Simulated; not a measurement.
Perturbing AlH3

Base: an entry of the Crystallography Open Database (COD), its atoms then relaxed with PBE in this cell.

```yaml
crystal:
  lattice:
    - [5.38062, 0.00000, 0.00000]
    - [0.00000, 7.35553, 0.00000]
    - [0.00000, 0.00000, 5.77509]
  atoms:
    - { symbol: Al, position: [0.00000, 0.00000, 0.50000] }
    - { symbol: Al, position: [0.50000, 0.50000, 0.00000] }
    - { symbol: Al, position: [0.78891, 0.08648, 0.00000] }
    - { symbol: Al, position: [0.21109, 0.91352, 0.00000] }
    - { symbol: Al, position: [0.28891, 0.41352, 0.50000] }
    - { symbol: Al, position: [0.71109, 0.58648, 0.50000] }
    - { symbol: H, position: [0.00000, 0.50000, 0.50000] }
    - { symbol: H, position: [0.50000, 0.00000, 0.00000] }
    - { symbol: H, position: [0.79656, 0.08611, 0.29878] }
    - { symbol: H, position: [0.20344, 0.91389, 0.29878] }
    - { symbol: H, position: [0.29656, 0.41389, 0.20122] }
    - { symbol: H, position: [0.70344, 0.58611, 0.20122] }
    - { symbol: H, position: [0.20344, 0.91389, 0.70122] }
    - { symbol: H, position: [0.79656, 0.08611, 0.70122] }
    - { symbol: H, position: [0.70344, 0.58611, 0.79878] }
    - { symbol: H, position: [0.29656, 0.41389, 0.79878] }
    - { symbol: H, position: [0.10091, 0.13939, 0.00000] }
    - { symbol: H, position: [0.89909, 0.86061, 0.00000] }
    - { symbol: H, position: [0.60091, 0.36061, 0.50000] }
    - { symbol: H, position: [0.39909, 0.63939, 0.50000] }
    - { symbol: H, position: [0.67874, 0.30249, 0.00000] }
    - { symbol: H, position: [0.32126, 0.69751, 0.00000] }
    - { symbol: H, position: [0.17874, 0.19751, 0.50000] }
    - { symbol: H, position: [0.82126, 0.80249, 0.50000] }
```

Atom numbers follow the list; atoms alike are taken as one site, whose name carries the number of the first.

The numbers come from a DFT calculation (PBE, plane waves and PAW, scalar-relativistic, 420 eV cutoff, Γ-centred 5×4×5 k-points, Fermi–Dirac smearing 0.02 eV).

Gradients in 10²¹ V/m²:

```tsv
site	atoms	V_zz base	η base	V_zz variant	η variant
Al1	1	0.95	0.06	0.95	0.14
Al2	2	0.95	0.06	0.97	0.08
Al3	3	-0.75	0.70	-0.76	0.75
Al4	4, 5, 6	-0.75	0.70	-0.75	0.70
H7	7, 8	1.70	0.00	1.70	0.00
H9	9	1.17	0.23	1.17	0.23
H11	11, 12	1.17	0.23	1.17	0.24
H10	10	1.17	0.23	1.17	0.23
H13	13	1.17	0.23	1.17	0.23
H14	14, 15, 16	1.17	0.23	1.17	0.23
H17	17, 18, 19, 20	-0.61	0.80	-0.61	0.80
H21	21	1.48	0.02	1.45	0.02
H22	22, 23, 24	1.48	0.02	1.48	0.02
```

(1) Which change was made?
A. atom 21 (H) moved by 0.10 Å along (0.000, 0.000, 0.100) Å
B. volume scaled by 0.96, ions relaxed
C. volume scaled by 1.03, ions relaxed
D. z stretched by 3 %, ions relaxed

Answers

(1) A. It leaves 24 symmetry-distinct sites where the base has 6, which no other option does. No V_zz moves by more than 0.03. In per cent, |V_zz| changes by 0 to +2 on Al, -1 to 0 on H (all sites that start above 0.5).

Time and hardware: 5 timed runs behind this (inputs of 24 atoms) needed 24 to 38 s of wall time each (median 29 s), on one thread of Intel Xeon Platinum 8488C (Sapphire Rapids). Launch command: `dft run input.yaml --threads 1 --pin off --max-ram 3072MiB --backend cpu --events-out ev --progress --plain --runs-dir out`. The hosts were shared, so the times are rough. The program was a development build.
